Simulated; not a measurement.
# ZrMo2O8: do the settings matter for the field gradients?

Cell: a Materials Project structure (computed, not necessarily an observed phase), atoms as given.

Space group C2/c (No. 15); a = 11.6345, b = 8.0759, c = 7.6150 Å, β = 122.44°.

```csv
site,Wyckoff,site symmetry,x,y,z
Zr,4e,2,0.5000,0.4790,0.7500
Mo,8f,1,0.2844,0.7791,0.7407
O7,8f,1,0.3712,0.0380,0.3321
O8,8f,1,0.6487,0.3008,0.7888
O9,8f,1,0.5927,0.3854,0.0780
O11,8f,1,0.3463,0.6631,0.5624
```

One atom of each set is listed; the run and its k-mesh use a cell of 22 atoms with edges of 7.08, 7.08, 7.62 Å.

Reference run. Computed with an electronic-structure code: DFT, PBE, plane waves and PAW, scalar-relativistic, 420 eV cutoff, Γ-centred 4×4×3 k-points, Fermi–Dirac smearing 0.02 eV.

Problem. The input is changed as follows: `scf.lower_state_search`: not typed → light; `hamiltonian.hubbard`: not typed → {sites: [{species: Mo, l: d, u_eff: 2.0}], double_counting: amf}. What happens to V_zz (10²¹ V/m²) and η?

Solution. 

| site | V_zz reference | η reference | V_zz changed | η changed |
| --- | --- | --- | --- | --- |
| Zr | 4.11 | 0.66 | 4.10 | 0.67 |
| Mo | -12.69 | 0.65 | -12.61 | 0.62 |
| O7 | 1.65 | 0.68 | 1.61 | 0.73 |
| O8 | -4.41 | 0.17 | -4.29 | 0.20 |
| O9 | 4.63 | 0.99 | 4.55 | 0.98 |
| O11 | -3.93 | 0.75 | -3.89 | 0.74 |

The largest change of V_zz is on O8, from -4.41 to -4.29. The whole tensor moves most on Mo, by 0.29 along its most changed direction. In per cent, |V_zz| changes by 0 on Zr, -1 on Mo, -3 to -1 on O (all sites that start above 0.5). SCF iterations: 10 and 14.

On the reference run: At this cell the PBE pressure is -5 GPa, so with PBE the cell would shrink if it were relaxed. The entry's cell may itself be off. The largest force is 1.1 eV/Å, so the atoms aren't at the calculated equilibrium and relaxing them would move these values. Without spin–orbit coupling (the program notes it for Mo and Zr) the gradients can shift by some per cent, and by up to a factor of two, as the program warns.

Cost: of two timed runs behind this (inputs of 22 atoms), the shorter took 45 s of wall time and the longer 61 s, on one thread of Intel Xeon Platinum 8488C (Sapphire Rapids). Launch command: `dft run input.yaml --threads 1 --pin off --max-ram 2560MiB --backend cpu --events-out ev --progress --plain --runs-dir out`. The hosts were shared, and the program was a development build.
